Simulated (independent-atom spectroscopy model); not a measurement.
**CdSiAs₂: electron backscattering and penetration**

Material: CdSiAs₂, density 5.019 g/cm³ (from a DFT-relaxed cell). Simulated by single-scattering Monte Carlo in a thick homogeneous target (6000 tracks per energy, so values carry statistical noise): Dirac partial-wave elastic cross sections of free atoms and continuous slowing down by the Joy-Luo formula, without straggling or secondary electrons. Tracks are followed down to 3 % of the beam energy or 100 eV, whichever is larger.

Beam tilt 60° from the normal.

```
beam (keV)  backscatter coefficient  mean exit energy / beam energy  depth holding 99 % of tracks (nm)  median deposition depth (nm)  radius holding 90 % of exits (nm)
         2                     0.50                            0.74                                 47                            11                                 28
         3                     0.50                            0.75                                 86                            20                                 52
        50                     0.55                            0.79                               7800                          2100                               4700
```

Run: 1.2 s of CPU time on 1 thread of Intel(R) Xeon(R) Processor @ 2.60GHz (shared host), peak memory 0.87 GiB.
